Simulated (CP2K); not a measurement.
# GaCuSe2 under changes of volume

One of the cells (21.759 Å³/atom); the others are scaled copies at fixed shape and fractional positions:

```
CELL_PARAMETERS angstrom
6.79561 0.00000 0.00000
2.14933 6.44676 0.00000
-4.47247 -3.22338 3.97330
ATOMIC_POSITIONS crystal
Se 0.12562 0.62500 0.00062
Se 0.87500 0.87438 0.49938
Se 0.62438 0.12500 0.99938
Se 0.37500 0.37562 0.50062
Ga 0.25000 0.75000 0.50000
Ga 0.50000 0.50000 0.00000
Cu 0.75000 0.25000 0.50000
Cu 0.00000 0.00000 0.00000
```

```yaml
Program: CP2K 2026.2
Functional: PBEsol
Potentials_or_basis: POTENTIAL_UZH Se GTH-PBE-q6, Ga GTH-PBE-q13, Cu GTH-PBE-q11; TZVP-MOLOPT-PBE-GTH basis
Density_cutoff: 6123 eV
k_mesh: 7 × 7 × 7
Occupations: fermi-dirac, width 0.05 eV
Spin: no spin polarisation
```

```tsv
volume (Å³/atom)	energy over the lowest point (meV/atom)	pressure (GPa)
20.453	27.19	6.0
20.888	13.51	4.1
21.323	4.77	2.4
21.759	0.44	0.9
22.194	0.00	-0.5
22.629	?	?
23.064	9.19	-2.8
```

Question: What does the run at 22.629 Å³/atom give?

Answer: Energy over the lowest point 3.04 meV/atom; pressure -1.7 GPa.

Worked out: A Birch-Murnaghan fit of order 3 (a polynomial in V^(-2/3)) to the other rows has its minimum at 22.02 Å³/atom with B0 = V·E''(V) = 68 GPa and B' = 4.9 at fixed shape and positions, which overstates the stiffness. It gives 3.05 meV/atom at 22.629 Å³/atom, against the run's 3.04, and -dE/dV = -1.7 GPa, against -1.7.

Energies are extrapolated to zero smearing.

Caveats: the potentials were made for another functional, which shifts forces and pressure; the basis of atomic orbitals isn't converged, which shifts pressures, moduli and gaps; the run has no spin polarisation (some runs).

Cost: 7 timed runs behind this (PBEsol single point; inputs of 8 atoms) took 1.7 to 3.8 min of wall time each (median 3.5 min), on 3 MPI ranks of Arm Neoverse N1. Launch command: `OMP_NUM_THREADS=1 mpirun -n 3 cp2k.psmp -i gacuse2_eos.inp -o gacuse2_eos.out`. The hosts were shared, so the times are rough.
